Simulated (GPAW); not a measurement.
A calculation with GPAW 26.7.0 of CuCl2 (cli, structure from a P1 CIF):

The input CuCl2.cif:

```cif
data_CuCl2
_cell_length_a 4.52064800
_cell_length_b 4.52064800
_cell_length_c 4.31771200
_cell_angle_alpha 90.00000000
_cell_angle_beta 90.00000000
_cell_angle_gamma 90.00000000
_space_group_name_H-M_alt 'P1'
_space_group_name_Hall 'P 1'
_space_group_IT_number 1
loop_
_space_group_symop_operation_xyz
'x,y,z'
loop_
_atom_site_label
_atom_site_type_symbol
_atom_site_symmetry_multiplicity
_atom_site_Wyckoff_symbol
_atom_site_fract_x
_atom_site_fract_y
_atom_site_fract_z
_atom_site_occupancy
Cu1 Cu 1 a 0.0000000000 0.0000000000 0.0000000000 1
Cl1 Cl 1 a 0.0000000000 0.5000000000 0.0000000000 1
Cl2 Cl 1 a 0.5000000000 0.0000000000 0.0000000000 1
```

Potentials or basis: GPAW PAW data sets (gpaw-data 1.2.1), pw.

The run is started by

```console
$ OMP_NUM_THREADS=1 gpaw run CuCl2.cif -p 'mode=PW(600),xc=PBE,kpts={size:(6,6,6),gamma:True},occupations={name:fermi-dirac,width:0.05},nbands=25,convergence={density:1e-05,energy:1e-05},maxiter=150,txt=gpaw.txt' --properties efs -w gs.gpw
```

Measurements of this composition are mostly on another form, of space group No. 12.

Question: Write the same calculation in another form: ASE script, structure typed inline.

Answer: As run:

The input run.py:

```python
from ase import Atoms
from ase.dft.bandgap import bandgap
from ase.io import write
from ase.units import GPa
from gpaw import GPAW, PW

atoms = Atoms(['Cu', 'Cl', 'Cl'],
              cell=[[4.520648, 0.0, 0.0],
                    [0.0, 4.520648, 0.0],
                    [0.0, 0.0, 4.317712]],
              scaled_positions=[[0.0, 0.0, 0.0],
                                [0.0, 0.5, 0.0],
                                [0.5, 0.0, 0.0]],
              pbc=True)

calc = GPAW(mode=PW(600),
            xc='PBE',
            kpts={'size': (6, 6, 6), 'gamma': True},
            occupations={'name': 'fermi-dirac', 'width': 0.05},
            nbands=25,
            convergence={'density': 1e-05, 'energy': 1e-05},
            maxiter=150,
            txt='gpaw.txt')
atoms.calc = calc
energy = atoms.get_potential_energy()
forces = atoms.get_forces()
stress = atoms.get_stress()
calc.write('gs.gpw')
write('result.traj', atoms)
print(f'Energy: {energy:.6f} eV')
print('Forces (eV/A):')
print(forces.round(4))
print('Stress (GPa):', (stress / GPa).round(3))
print('Fermi level:', round(calc.get_fermi_level(), 4), 'eV')
print(f'Gap: {bandgap(calc)[0]:.4f} eV, direct: {bandgap(calc, direct=True)[0]:.4f} eV')
```

Potentials or basis: GPAW PAW data sets (gpaw-data 1.2.1), pw.

The run is started by

```console
$ OMP_NUM_THREADS=1 python run.py
```

Both were run:

|  | cli, structure from a P1 CIF | ASE script, structure typed inline |
| --- | --- | --- |
| Pressure | 0.6 GPa | 0.6 GPa |
| Band gap on the k mesh | none (metal or under the smearing width) | none (metal or under the smearing width) |

Keys that steer only the numerical path or the files written may differ.

Caveat: with these Cu and Au data sets, volumes or pressures lay over 1.5 % or 2 GPa off other programs in two to four cells of ten; this functional lacks dispersion, which binds the layers, so the pressure and a relaxed spacing across them are unreliable; an odd number of electrons without spin polarisation forces a metal; a magnetic or distorted state may lie lower; the run has no spin polarisation; semilocal functionals often make such compounds metallic where correlation or magnetic order opens a gap, which also shifts bond lengths.

Of two timed runs behind this (PBE single point; inputs of 3 atoms), the shorter needed 48 s of wall time and the longer 49 s, on one thread of AMD EPYC 7B13 (Zen 3). The hosts were shared, so the times are rough.
